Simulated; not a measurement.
# Cs₂GeF₆: input and output

The input, for the program (plane waves, PAW):

```yaml
crystal:
  lattice:
    - [0.0, 4.540636, 4.540636]
    - [4.540636, 0.0, 4.540636]
    - [4.540636, 4.540636, 0.0]
  atoms:
    - { symbol: Ge, position: [0.0, 0.0, 0.0] }
    - { symbol: Cs, position: [0.25, 0.25, 0.25] }
    - { symbol: Cs, position: [0.75, 0.75, 0.75] }
    - { symbol: F, position: [0.8, 0.2, 0.2] }
    - { symbol: F, position: [0.2, 0.8, 0.2] }
    - { symbol: F, position: [0.2, 0.8, 0.8] }
    - { symbol: F, position: [0.8, 0.2, 0.8] }
    - { symbol: F, position: [0.2, 0.2, 0.8] }
    - { symbol: F, position: [0.8, 0.8, 0.2] }
  symmetry: { tolerance: 0.0003 }
kpoints:
  mp_grid: { grid: [5, 5, 5], shift: [0, 0, 0] }
  band_path:
    path:
      - [0.0, 0.0, 0.0]
      - [0.5, 0.0, 0.5]
      - [0.625, 0.25, 0.625]
      - [0.375, 0.375, 0.75]
      - [0.0, 0.0, 0.0]
      - [0.5, 0.5, 0.5]
      - [0.5, 0.25, 0.75]
      - [0.5, 0.0, 0.5]
    npoints: 8
magnetization:
  spin_polarized: false
scf:
  occupations: { method: fermi_dirac }
  lower_state_search: "off"
  max_iter: 200
hamiltonian:
  pseudopotentials: { kind: paw }
  xc: pbe
basis:
  ecutwfc: 420
  fft_grid_basis: typed
output:
  forces: true
  stress: true
  eigenvalues: true
  bader: true
  populations: true
  elf: true
  write_potential: true
  volumetric_format: npy
  dos:
    e_range: [-12, 8]
    de: 0.05
    projected: { site_lists: { Cs: [Cs], F: [F], Ge: [Ge] } }
checkpoint:
  read: saved_state
```

The saved state is an earlier solution for the same cell, perhaps on another mesh. 

Parts of the output:

```
Pseudopotentials: kind: paw
Pseudopotential: Ge, paw, valence charge 14, recommended cutoff 420 eV (normal), Ge.paw
Pseudopotential: Cs, paw, valence charge 9, recommended cutoff 420 eV (normal), Cs.paw
Pseudopotential: F, paw, valence charge 7, recommended cutoff 420 eV (normal), F.paw
Functional definition: PBE
  exchange = pbe_x(kappa = kappa, mu = beta*pi^2/3)
  correlation = pbe_c(beta = beta)
Crystal: 9 atoms, lattice volume = 187.232 Å³
Basis set: ecut = 420 eV, 3695 PW (Γ), exchange–correlation on 90×90×90 points (8 copies of the dense FFT grid, shifted against one another)
Bands: 46, of which v1, the nominal top of the filled ones, is band 37 counted from 1 (36 counted from 0)
Symmetry: 48 space group operations
Space group: Fm-3m (ITA 225), of the structure as read, at distance tolerance 1.7e-3 Å
k-points: 10 of 125
Initial density: read from a saved state, or passed on in memory by an earlier SCF of this step, an earlier step, the calling program or the single point that the run made first
Functional: x = pbe(κ = 0.804, μ = 0.2195), c = pbe(β = 0.0667)
Free energy (F): -20494.9483 eV
Harris-Foulkes:  -20494.9483 eV  (|F-HF|=1.06e-6)
Internal energy: -20494.9483 eV  (E = F + TS)
E sigma→0 (E₀):  -20494.9483 eV
Fermi energy:    3.9576 eV
--- Per-component energies (eV) ---
  E_band       = -584.7762
  E_kinetic    = 1639.1603
  E_local      = -9292.7491  (includes V_loc(G=0)·N_el)
  E_nonlocal   = 927.5220
  E_hartree    = 3919.3732
  E_xc         = -903.9204
  E_vxc        = -932.8272  (∫ρ·V_xc dr)
  E_paw        = -13364.9269  (= ΣΔE_a)
  E_vpaw       = -764.6356  (= ΣTr[D̂ρ^β])
  E_aug_tail   = 0.0125  (compensation charges beyond the density's cutoff)
  E_ewald      = -3419.4199
  E_smearing   =  0.0000  (= −TS)
--- Forces (eV/Å), atoms counted from 1 ---
  atom   1  Ge     0.0000     0.0000     0.0000
  atom   2  Cs     0.0000     0.0000     0.0000
  atom   3  Cs     0.0000     0.0000     0.0000
  atom   4  F      0.4341     0.0000     0.0000
  atom   5  F      0.0000     0.4341     0.0000
  atom   6  F     -0.4341     0.0000     0.0000
  atom   7  F      0.0000    -0.4341     0.0000
  atom   8  F      0.0000     0.0000     0.4341
  atom   9  F      0.0000     0.0000    -0.4341
--- Stress (GPa, compression-positive) ---
        1.9450       0.0000       0.0000
        0.0000       1.9450       0.0000
        0.0000       0.0000       1.9450
  P = ⅓ Tr σ = 1.9450 GPa (19.450 kbar)
--- Löwdin populations: 9 sites ---
  site symbol       q [e]
     0     Ge     12.2662
     1     Cs      8.0987
     2     Cs      8.0987
     3      F      7.5410
     4      F      7.5410
     5      F      7.5410
     6      F      7.5410
     7      F      7.5410
     8      F      7.5410
  spilling = 0.0039 (of n_electrons = 74.0000)
--- Bader charges: 9 sites ---
  site symbol  charge [e]  shift [e]
     0     Ge      2.6605     0.0243
     1     Cs      0.9322     0.0000
     2     Cs      0.9322     0.0000
     3      F     -0.7542     0.0040
     4      F     -0.7542     0.0040
     5      F     -0.7542     0.0040
     6      F     -0.7542     0.0040
     7      F     -0.7542     0.0040
     8      F     -0.7542     0.0040
```

Total energies depend on the potentials used, so only differences within one code and one set of settings carry meaning.

Origin: a database entry at a rescaled volume. Caveats: the exchange-correlation potential is rough where the density is thin.

Cost: the run behind this (9 atoms in its input) took 54 s (wall time) on one thread (processor not recorded). The program was a development build.
